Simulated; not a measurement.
# GaP: Fermi surface or band edges

Aim: solve GaP self-consistently, get levels and band slopes on a dense mesh, and map the Fermi surface or, if there is a gap, the valleys at its edges.

Program: an electronic-structure code. Level of theory: DFT PBE, scalar-relativistic, plane waves, PAW; levels and slopes on a dense k mesh at the converged density. These are calculated values, not measurements.

**The experiment to reproduce.**

“Stacking defects in GaP nanowires: Electronic structure and optical properties”, 2018, arxiv:1810.01194 quotes, for a bulk crystal of GaP at 10 K: band gap 2.34 eV (indirect).

The runs below are set against these values where they give the same quantity.

**1. The system as given**

Symmetry: F-43m, No. 216, cubic system. Conventional cell: a = 5.451 Å, b = 5.451 Å, c = 5.451 Å, α = 90.00°, β = 90.00°, γ = 90.00°. Ga (site symmetry -43m) is surrounded by 4 P at 2.36 Å. P (site symmetry -43m) has 4 Ga at 2.36 Å as nearest neighbours.

As a file:

```cif
data_structure
_symmetry_space_group_name_H-M 'P 1'
_symmetry_Int_Tables_number 1
_cell_length_a 3.8541
_cell_length_b 3.8541
_cell_length_c 3.8541
_cell_angle_alpha 60.000
_cell_angle_beta 60.000
_cell_angle_gamma 60.000
_cell_volume 40.48
loop_
_atom_site_label
_atom_site_type_symbol
_atom_site_fract_x
_atom_site_fract_y
_atom_site_fract_z
_atom_site_occupancy
Ga1 Ga 0.00000 0.00000 0.00000 1
P1 P 0.75000 0.75000 0.75000 1
```

The structure comes from the Crystallography Open Database and is not relaxed.

**2. Self-consistency and the dense mesh**

input.yaml

```yaml
crystal:
  lattice:
    - [0.0, 2.72525, 2.72525]
    - [2.72525, 0.0, 2.72525]
    - [2.72525, 2.72525, 0.0]
  atoms:
    - { symbol: Ga, position: [0.0, 0.0, 0.0] }
    - { symbol: P, position: [0.75, 0.75, 0.75] }
basis:
  ecutwfc: 420
kpoints:
  mp_grid: { grid: [12, 12, 12] }
hamiltonian:
  xc: pbe
scf:
  occupations: { method: gaussian, width: 0.05 }
output:
  forces: true
  eigenvalues: true
  eigenstates:
    nscf_kmesh: { grid: [34, 34, 34] }
    top_band: c6
    de_dk: true
    localisation: true
  stress: true
checkpoint:
  write: ck
  compress: false
  write_wavefunctions: false
  write_every: 100000
```

Run with:

```
> dft run input.yaml --threads 1 --pin off --max-ram 3072MiB --backend cpu --events-out ev --progress --plain --runs-dir out
```

Log, cut to the lines that bear on the results:

```text
Warning: RAYON_NUM_THREADS=1 ignored (pool sized by the plan → 1); use --threads N
[...]
Pseudopotentials: kind: paw
Pseudopotential: Ga, paw, valence charge 13, recommended cutoff 420 eV (normal), Ga.paw
Pseudopotential: P, paw, valence charge 5, recommended cutoff 420 eV (normal), P.paw
Functional definition: PBE
[...]
Crystal: 2 atoms, lattice volume = 40.481 Å³
Basis set: ecut = 420 eV, 749 PW (Γ), exchange–correlation on 54×54×54 points (8 copies of the dense FFT grid, shifted against one another)
Bands: 13, of which v1, the nominal top of the filled ones, is band 9 counted from 1 (8 counted from 0)
Symmetry: 24 space group operations
Space group: F-43m (ITA 216), of the structure as read, at distance tolerance 3.4e-5 Å
k-points: 72 of 1728 (time reversal used)
[...]
SCF iter   1: F=—  HF=-4539.551277 eV  |F-HF|=—  |Δ(HF+E_count)|=         —  Δρ=1.62e-3  dr2=1.47e-3  ethr=1.77e-3  ⟨swp⟩=6.2  Hψ=6150  notcnv=0
[...]
SCF iter   9: F=-4539.550237 eV  HF=-4539.550237 eV  |F-HF|=5.46e-12  |Δ(HF+E_count)|=  2.27e-11  Δρ=1.72e-7  dr2=5.51e-12  ethr=1.00e-12  ⟨swp⟩=7.4  Hψ=5318  notcnv=0
[...]
NSCF: frozen V_eff on 1059 k-points
SCF converged after 9 iterations
Free energy (F): -4539.550237 eV
[...]
E sigma→0 (E₀):  -4539.550237 eV
Fermi energy:    7.880901 eV
[...]
--- Forces (eV/Å), atoms counted from 1 ---
  atom   1  Ga    -0.00000000     0.00000000     0.00000000
  atom   2  P      0.00000000    -0.00000000    -0.00000000
[...]
--- Stress (GPa, compression-positive) ---
        2.509130      -0.000000      -0.000000
        0.000000       2.509130       0.000000
       -0.000000       0.000000       2.509130
  P = ⅓ Tr σ = 2.5091 GPa (25.091 kbar)
--- Band table (eV; the first three rows and the last of 72) ---
  k-point 0: bands = ["-7.4448", "-7.4448", "-7.4448", "-7.3451", "-7.3451", "-5.4076", "7.0845", "7.0845", "7.0845", "8.9131", "10.9706", "10.9706", "10.9706"]
[...]
--- Fermi surface from the table of eigenstates not read: on its mesh, or on one of the eight of every second point, the electrons fill whole bands (an insulator's do; a metal wants a denser output.eigenstates.nscf_kmesh) ---
```

It took 42 s on 1 thread of Arm Neoverse V2, shared host; peak memory 0.55 GiB.

The time includes the short passes below, which read the saved density.

**3. What the table of eigenstates holds**

Levels at named points, in eV from the valence-band top, on the 34×34×34 mesh:

```tsv
band	Γ	X	L	lowest	highest
7	0.00	-6.75	-6.63	-6.75	0.00
8	0.00	-2.68	-1.12	-4.04	0.00
9	0.00	-2.68	-1.12	-3.41	0.00
10	1.83	1.66	1.67	1.60	4.62
11	3.89	1.82	4.71	1.82	6.08
```

**4. Curvature at the band extrema**

A second pass solves small stars of points around each extremum from the saved density; its log was not kept.

input.yaml

```yaml
crystal:
  lattice:
    - [0.0, 2.72525, 2.72525]
    - [2.72525, 0.0, 2.72525]
    - [2.72525, 2.72525, 0.0]
  atoms:
    - { symbol: Ga, position: [0.0, 0.0, 0.0] }
    - { symbol: P, position: [0.75, 0.75, 0.75] }
basis:
  ecutwfc: 420
kpoints:
  mp_grid: { grid: [12, 12, 12] }
hamiltonian:
  xc: pbe
scf:
  occupations: { method: gaussian, width: 0.05 }
checkpoint:
  read: start.run
  post_process_only: true
output:
  eigenstates:
    kpoints:
      - [0.0, 0.0, 0.0]
      - [0.0, 0.0052048, 0.0052048]
      - [0.0, -0.0052048, -0.0052048]
      - [0.0052048, 0.0, 0.0052048]
      - [-0.0052048, 0.0, -0.0052048]
      - [0.0052048, 0.0052048, 0.0]
      - [-0.0052048, -0.0052048, 0.0]
      - [0.0, 0.4255272, 0.4255272]
      - [0.0, 0.4307321, 0.4307321]
      - [0.0, 0.4203224, 0.4203224]
      - [0.0052048, 0.4255272, 0.4307321]
      - [-0.0052048, 0.4255272, 0.4203224]
      - [0.0052048, 0.4307321, 0.4255272]
      - [-0.0052048, 0.4203224, 0.4255272]
      - [0.0, 0.0, 0.5]
      - [0.0, 0.0052048, 0.5052048]
      - [0.0, -0.0052048, 0.4947952]
      - [0.0052048, 0.0, 0.5052048]
      - [-0.0052048, 0.0, 0.4947952]
      - [0.0052048, 0.0052048, 0.5]
      - [-0.0052048, -0.0052048, 0.5]
      - [0.0, 0.0, 0.0]
      - [0.0, 0.0052048, 0.0052048]
      - [0.0, -0.0052048, -0.0052048]
      - [0.0052048, 0.0, 0.0052048]
      - [-0.0052048, 0.0, -0.0052048]
      - [0.0052048, 0.0052048, 0.0]
      - [-0.0052048, -0.0052048, 0.0]
    top_band: c6
    de_dk: true
```

Valence band: one maximum at Γ, three bands meeting there, with masses along x of 0.11 and 0.35 mₑ.

Conduction band: six equivalent minima on the Γ–X line, principal masses 0.23, 0.23 and 1.05 mₑ; four equivalent minima at L, 0.08 eV above the edge, principal masses 0.14, 0.14 and 1.82 mₑ; one minimum at Γ, 0.24 eV above the edge, mass 0.11 mₑ in all directions.

**5. Outcome**

| quantity | value |
| --- | --- |
| gap | 1.59 eV, indirect |
| valence top | one maximum at Γ, three bands meeting there, with masses along x of 0.11 and 0.35 mₑ |
| conduction bottom | six equivalent minima on the Γ–X line, principal masses 0.23, 0.23 and 1.05 mₑ |

**Reading.** The gap is indirect, 1.59 eV at this level of theory, which underestimates gaps. Against the measured gap of GaP, 2.34 eV (indirect; 10 K; quoted in “Stacking defects in GaP nanowires: Electronic structure and optical properties”, 2018, arxiv:1810.01194), the calculated 1.59 eV is off by -0.75 eV. The geometry is not relaxed, and temperature is missing. Spin-orbit coupling, left out here, would split the bands that meet at an edge and change their masses.
